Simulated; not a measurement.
Computed with DFT PBE, scalar-relativistic, plane waves, PAW. All cells share a 420 eV cutoff and Γ-centred k meshes spaced at most about 0.3 Å⁻¹ (2π included). No spin polarisation.

All energies are static (0 K, no zero-point motion).

Question: Order these relaxed structures of KMgF3 by energy, lowest first, with the energy over the lowest of them.
1.

```cif
data_structure
_symmetry_space_group_name_H-M 'Cm'
_symmetry_Int_Tables_number 8
_cell_length_a 9.6401
_cell_length_b 3.0589
_cell_length_c 6.7097
_cell_angle_alpha 90.000
_cell_angle_beta 121.186
_cell_angle_gamma 90.000
_cell_volume 169.26
loop_
_atom_site_label
_atom_site_type_symbol
_atom_site_symmetry_multiplicity
_atom_site_Wyckoff_symbol
_atom_site_fract_x
_atom_site_fract_y
_atom_site_fract_z
_atom_site_occupancy
K1 K 2 a 0.71653 0.50000 0.00616 1
Mg1 Mg 2 a 0.14515 0.00000 0.43230 1
F1 F 2 a 0.96331 0.00000 0.12512 1
F2 F 2 a 0.75638 0.00000 0.37353 1
F3 F 2 a 0.12581 0.50000 0.61496 1
```

2.

```cif
data_structure
_symmetry_space_group_name_H-M 'R-3c:H'
_symmetry_Int_Tables_number 167
_cell_length_a 6.2988
_cell_length_b 6.2988
_cell_length_c 17.2117
_cell_angle_alpha 90.000
_cell_angle_beta 90.000
_cell_angle_gamma 120.000
_cell_volume 591.39
loop_
_atom_site_label
_atom_site_type_symbol
_atom_site_symmetry_multiplicity
_atom_site_Wyckoff_symbol
_atom_site_fract_x
_atom_site_fract_y
_atom_site_fract_z
_atom_site_occupancy
K1 K 6 b 0.33333 0.66667 0.16667 1
Mg1 Mg 6 a 0.66667 0.33333 0.08333 1
F1 F 18 e 0.95884 0.33333 0.08333 1
```

3.

```cif
data_structure
_symmetry_space_group_name_H-M 'R-3m:H'
_symmetry_Int_Tables_number 166
_cell_length_a 5.8676
_cell_length_b 5.8676
_cell_length_c 22.1897
_cell_angle_alpha 90.000
_cell_angle_beta 90.000
_cell_angle_gamma 120.000
_cell_volume 661.61
loop_
_atom_site_label
_atom_site_type_symbol
_atom_site_symmetry_multiplicity
_atom_site_Wyckoff_symbol
_atom_site_fract_x
_atom_site_fract_y
_atom_site_fract_z
_atom_site_occupancy
K1 K 3 a 0.00000 0.00000 0.00000 1
K2 K 6 c 0.00000 0.00000 0.21045 1
Mg1 Mg 3 b 0.33333 0.66667 0.16667 1
Mg2 Mg 6 c 0.33333 0.66667 0.28766 1
F1 F 18 h 0.48277 0.96553 0.22479 1
F2 F 9 e 0.50000 0.00000 0.00000 1
```

Answer: 3 (0 meV/atom), 1 (144 meV/atom), 2 (228 meV/atom). Forms: cell 3 R-3m; cell 1 Cm; cell 2 calcite type, R-3c. Counting F atoms around K and Mg (those within 1.25 times the shortest such distance or 1.15 times the sum of covalent radii, 1.27 where that leaves under three): cell 3 has K 12, Mg 6; cell 1 has K 7, Mg 5; cell 2 has K 6, Mg 3. All come from invented guesses. The lowest form computed isn't among them: it has the cubic perovskite type, space group Pm-3m (No. 221), 13.3 Å³/atom, is reached from a cell as deposited in COD and lies 52 meV/atom below the best shown.

Cells relaxed within their symmetry can be saddle points. Some structure types and database cells were kept out of the candidates from the start, so a known form may be missing.
